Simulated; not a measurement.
Input of a run:

The input input.yaml:

```yaml
crystal:
  lattice:
    - [3.8089, 0.0, 0.0]
    - [0.0, 3.8089, 0.0]
    - [0.0, 0.0, 3.8089]
  atoms:
    - { symbol: Ni, position: [0.5, 0.5, 0.0], spin: 1.0 }
    - { symbol: Ni, position: [0.5, 0.0, 0.5], spin: 1.0 }
    - { symbol: Ni, position: [0.0, 0.5, 0.5], spin: 1.0 }
    - { symbol: Mg, position: [0.0, 0.0, 0.0] }
    - { symbol: C, position: [0.5, 0.5, 0.5] }
hamiltonian:
  xc: pbesol
  pseudopotentials: { kind: paw }
  hubbard: { sites: [{ species: Ni, l: d, u_eff: 4.0 }] }
magnetization:
  spin_polarized: true
kpoints:
  mp_grid: { grid: [7, 7, 7] }
scf:
  occupations: { method: fermi_dirac, width: 0.05 }
output:
  forces: true
  stress: true
  eigenvalues: true
relax:
  f_tol: 0.01
  max_steps: 40
  cell: { stress_tol: 0.05 }
```

Potentials or basis: built-in PAW.

Command:

```sh
$ dft run input.yaml --threads 2 --pin off --max-ram 5632MiB --backend cpu --events-out ev --progress --plain --runs-dir out
```

Task: What does it give for the space group after relaxing (to 0.05 Å)?

Result: Pm-3m (No. 221).

Task: Predict the relaxed volume.

Result: 10.70 Å³/atom.

Task: What does it give for the net moment?

Result: 0.00 μB per cell.

Eigenvalues of the final occupation matrices:
```csv
site,spin,trace,eigenvalues
site 1,1,4.49,0.81 0.88 0.88 0.95 0.96
site 1,2,4.49,0.81 0.88 0.88 0.95 0.96
site 2,1,4.49,0.81 0.88 0.88 0.95 0.96
site 2,2,4.49,0.81 0.88 0.88 0.95 0.96
site 3,1,4.49,0.81 0.88 0.88 0.95 0.96
site 3,2,4.49,0.81 0.88 0.88 0.95 0.96
```

Caveat: the magnetic or orbital state may not be the lowest; the PAW data sets come from PBE, with cores solved anew for the run's functional, which leaves a small shift of forces and pressure; the U is typed as a test and isn't derived for this compound; the starting moments weren't kept. The state reached can hang on the start; a lower one may exist.

Timing: the PBEsol+U cell relaxation behind this (5 atoms in its input) took 28 s (wall time) on 2 threads of AMD EPYC 7R43 (Zen 3), with a peak memory of 0.51 GiB. The host was shared, so the time is rough. The program was a development build.
